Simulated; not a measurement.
NaCN: moving Na off its site

NaCN, Imm2, a = 3.686 Å, b = 5.610 Å, c = 4.830 Å (as given, not relaxed at this level: 0.0 GPa, forces to 0.22 eV/Å). The structure is a Materials Project entry; whether it is the stable form wasn't checked. The program: PBE, PAW, 420 eV, Γ-centred 8×8×8 mesh on 3 atoms, Gaussian smearing 0.05 eV; no spin polarisation.

```yaml
crystal:
  lattice:
    - [-1.84283, 2.80521, 2.41487]
    - [1.84283, -2.80521, 2.41487]
    - [1.84283, 2.80521, -2.41487]
  atoms:
    - { symbol: Na, position: [0.01142, 0.01142, 0.00000] }
    - { symbol: C, position: [0.61613, 0.11613, 0.50000] }
    - { symbol: N, position: [0.37245, 0.87245, 0.50000] }
```

Atom 1 (Na) moves by x along the unit vector (0.000, 0.000, 1.000), with its periodic images; all else is held. y is the free energy of the cell over the start, F the force along the path summed over the moved atoms.

| x (Å) | y (meV) | F (eV/Å) |
| --- | --- | --- |
| -0.200 | 47.31 | 0.42 |
| -0.150 | 28.84 | 0.32 |
| -0.100 | 14.86 | 0.24 |
| -0.050 | 5.26 | 0.15 |
| 0.000 | 0.00 | 0.06 |
| 0.050 | -0.93 | -0.02 |
| 0.100 | 2.50 | -0.11 |
| 0.150 | 10.36 | -0.20 |
| 0.175 | 15.99 | -0.25 |
| 0.200 | ? | ? |

**Question.** Fit y = c1 x + c2 x² + c3 x³ to the energies of the other rows, give the force constant, and predict energy and force of the missing row.

**Answer.** Least squares on the rows shown. y = −61.613 x + 873.09 x² − 3.0182 x³. The force constant is 2 c2 = 1.75 eV/Å² (for all images moving together, not for a lone atom). The force −dy/dx at the missing row is -0.29 eV/Å (computed -0.29). At x = 0.200 the fit asked for gives 22.58 meV. The run gave 22.78 meV, so the fit is 0.20 meV too low, a small miss on the scale of the series.

Run times: 10 of the runs behind this (PBE single point; inputs of 3 atoms) needed 1.4 s of wall time each, on one thread (processor not recorded). The program was a development build.
